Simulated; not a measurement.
Li2BeF4 — field gradients at the nuclei

The cell is a computed structure from the Materials Project (it need not be an observed phase).

Space group R-3:H (No. 148); a = 13.2253, c = 8.8369 Å, γ = 120.00°.

| site | Wyckoff | site symmetry | x | y | z |
| --- | --- | --- | --- | --- | --- |
| Li1 | 18f | 1 | 0.3167 | 0.4583 | 0.5815 |
| Li7 | 18f | 1 | 0.9801 | 0.7862 | 0.5813 |
| Be | 18f | 1 | 0.9849 | 0.7882 | 0.2491 |
| F19 | 18f | 1 | 0.1273 | 0.9179 | 0.6064 |
| F25 | 18f | 1 | 0.5901 | 0.1286 | 0.4363 |
| F31 | 18f | 1 | 0.6617 | 0.0096 | 0.5815 |
| F37 | 18f | 1 | 0.1113 | 0.8953 | 0.2519 |

One atom of each set is listed; the run and its k-mesh use a cell of 42 atoms with edges of 8.18, 8.18, 8.18 Å.

Computed with an electronic-structure code: DFT, r2SCAN, plane waves and PAW, scalar-relativistic, 500 eV cutoff, Γ-centred 3×3×3 k-points, Fermi–Dirac smearing 0.02 eV.

Conventions: |V_zz| ≥ |V_yy| ≥ |V_xx|, η = (V_xx − V_yy)/V_zz, C_Q = eQV_zz/h.

7Li: I = 3/2, Q = -40.10 mb; Be-9: I = 3/2, Q = 52.88 mb. Quadrupole moments are those of Pyykkö's year-2017 table.

```
site  atoms                                               first shell  V_xx, V_yy, V_zz (10²¹ V/m²)     η  C_Q (MHz)
 Li1      6                                        4 F at 1.83–1.85 Å          0.003, 0.026, -0.030  0.78      0.029
 Li7      6                    4 F at 1.84–1.87 Å; also 1 F at 2.96 Å          0.003, 0.047, -0.051  0.86      0.049
  Be      6                                        4 F at 1.55–1.56 Å          0.002, 0.036, -0.038  0.89     -0.049
 F19      6                            1 Be at 1.56 Å, 2 Li at 1.87 Å            -1.54, -4.48, 6.02  0.49          –
 F25      6                       1 Be at 1.55 Å, 2 Li at 1.84–1.85 Å            -1.52, -4.42, 5.94  0.49          –
 F31      6                       1 Be at 1.55 Å, 2 Li at 1.83–1.84 Å            -1.59, -4.63, 6.22  0.49          –
 F37      6  1 Be at 1.56 Å, 2 Li at 1.84–1.85 Å; also 1 Li at 2.96 Å            -1.22, -4.49, 5.71  0.57          –
```

At F19, F25, F31 and F37 V_zz points along its shortest bond, to Be (within 2°) in each case.

F has no stable isotope with a ground-state quadrupole moment in the table, so no C_Q is given.

With these PAW files V_zz is typically within 2 to 3 % of all-electron values, but misses above 10 % occur on Li.

The run took 2 min of wall time (2 min of CPU time) and 1.7 GiB at its peak, on 1 thread of Arm Neoverse V1 (aarch64; 8 cores open to the job, memory cap 2.5 GiB, no GPU), a shared host with a load of 0.7 a core.
